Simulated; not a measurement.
Al₅C₃N: ²⁷Al NMR of the central transition

Cell: a computed structure from the Materials Project (it need not be an observed phase).

Space group P6_3mc (No. 186); a = 3.3087, c = 21.8276 Å, γ = 120.00°.

| site | Wyckoff | site symmetry | x | y | z |
| --- | --- | --- | --- | --- | --- |
| Al1 | 2a | 3m. | 0.0000 | 0.0000 | 0.6590 |
| Al2 | 2b | 3m. | 0.3333 | 0.6667 | 0.0447 |
| Al3 | 2b | 3m. | 0.3333 | 0.6667 | 0.2624 |
| Al4 | 2b | 3m. | 0.6667 | 0.3333 | 0.9528 |
| Al6 | 2a | 3m. | 0.0000 | 0.0000 | 0.8475 |
| C11 | 2a | 3m. | 0.0000 | 0.0000 | 0.2489 |
| C12 | 2b | 3m. | 0.3333 | 0.6667 | 0.3658 |
| C14 | 2a | 3m. | 0.0000 | 0.0000 | 0.5023 |
| N | 2b | 3m. | 0.3333 | 0.6667 | 0.1297 |

One atom of each set is listed.

All values are calculated (DFT, r2SCAN, plane waves and PAW, scalar-relativistic, 500 eV cutoff, Γ-centred 10×10×2 k-points, Fermi–Dirac smearing 0.02 eV), not measured.

²⁷Al has I = 5/2 and Q = 146.6 mb (Pyykkö 2018); at 16.4 T its Larmor frequency is ν₀ = 182.1 MHz. Only the quadrupole interaction is simulated: positions count from each site's isotropic chemical shift, and J coupling is left out, as are shift anisotropy and dipolar coupling, which fast spinning averages.

**Question.** Simulate the second-order pattern (fast magic-angle spinning, Gaussian broadening 0.1 kHz) of site Al1 (1 C at 1.96 Å, 3 N at 2.02 Å).

**Answer.** The calculation gives C_Q = -7.60 MHz and η = 0.00, so ν_Q = 1.14 MHz and the centre of gravity lies at -10.5 ppm (-1.90 kHz).

| offset (kHz) | height |
| --- | --- |
| -4.927 | 0 |
| -4.733 | 4 |
| -4.539 | 6 |
| -4.344 | 6 |
| -4.150 | 7 |
| -3.955 | 7 |
| -3.761 | 7 |
| -3.566 | 7 |
| -3.372 | 8 |
| -3.178 | 8 |
| -2.983 | 84 |
| -2.789 | 73 |
| -2.594 | 54 |
| -2.400 | 48 |
| -2.206 | 45 |
| -2.011 | 44 |
| -1.817 | 44 |
| -1.622 | 46 |
| -1.428 | 48 |
| -1.233 | 54 |
| -1.039 | 65 |
| -0.845 | 100 |
| -0.650 | 90 |
| -0.456 | 0 |

An axis of threefold or higher order runs through Al1, so V_zz lies along it and η is zero.

With these PAW files V_zz is typically within 2 to 3 % of all-electron values, but misses above 10 % occur on Al.

Run time: the run behind this (18 atoms in its input) took 73 s on one thread of Arm Neoverse V1. Launch command: `dft run input.yaml --threads 1 --pin off --max-ram 2560MiB --backend cpu --events-out ev --progress --plain --runs-dir out`. The host was shared, so the time is rough. The program was a development build.
